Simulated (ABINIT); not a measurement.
TiAu:

```xyz
4
Lattice="4.6151 0.0000 0.0000 0.0000 2.9552 0.0000 0.0000 0.0000 4.9475" Properties=species:S:1:pos:R:3 pbc="T T T"
Au    3.4613    1.4776    3.3440
Au    1.1538    1.4776    1.6035
Ti    3.4613    0.0000    0.8896
Ti    1.1538    0.0000    4.0579
```

The cell is a database's computed one.

```yaml
Program: ABINIT 10.8.3 (patched build)
Task: relaxation of cell and atoms
Functional: LDA
Potentials_or_basis: JTH PAW LDA v2.0
Cutoff: 544 eV
k_mesh: 5 × 8 × 5
Occupations: fermi-dirac, width 0.05 eV
Spin: no spin polarisation
```

At the start: pressure -10.2 GPa; volume 16.87 Å³/atom.

Question: Where does the relaxation end?

Answer: Over 14 steps the energy falls by 49.4 meV/atom and the volume is 15.76 Å³/atom (-6.6 %); space group Pmma (No. 51, to 0.05 Å).

The path:
| step | energy change (eV) | largest force (eV/Å) | pressure (GPa) | volume (Å³) |
| --- | --- | --- | --- | --- |
| 1 | 0.0000 | 0.3064 | -10.17 | 67.48 |
| 2 | -0.1116 | 0.2240 | -5.89 | 65.40 |
| 3 | -0.1718 | 0.1328 | 1.58 | 62.52 |
| 4 | -0.1790 | 0.1101 | 0.84 | 62.75 |
| 5 | -0.1971 | 0.0333 | -0.29 | 63.12 |
| 6 | -0.1973 | 0.0254 | -0.05 | 63.04 |
| 7 | -0.1974 | 0.0218 | 0.03 | 63.02 |
| 8 | -0.1974 | 0.0144 | 0.09 | 63.00 |
| 9 | -0.1974 | 0.0089 | 0.08 | 63.01 |
| 10 | -0.1974 | 0.0110 | 0.03 | 63.03 |
| 11 | -0.1974 | 0.0105 | -0.01 | 63.04 |
| 12 | -0.1975 | 0.0079 | -0.04 | 63.05 |
| 13 | -0.1975 | 0.0043 | -0.04 | 63.05 |
| 14 | -0.1975 | 0.0017 | -0.02 | 63.05 |

Final structure:
```
Au Ti
1.0
     4.59377    0.00000    0.00000
     0.00000    2.79838    0.00000
     0.00000    0.00000    4.90433
Au Ti
2 2
Direct
  0.75000 0.50000 0.67911
  0.25000 0.50000 0.32089
  0.75000 0.00000 0.18367
  0.25000 0.00000 0.81633
```

Time and hardware: the LDA cell relaxation behind this (4 atoms in its input) took 5.6 min of wall time on 4 MPI ranks of Intel Xeon 6975P-C (Granite Rapids). Command: `mpirun --bind-to none -np 4 abinit run.abi > log 2>&1`. The host was shared, so the time is rough.
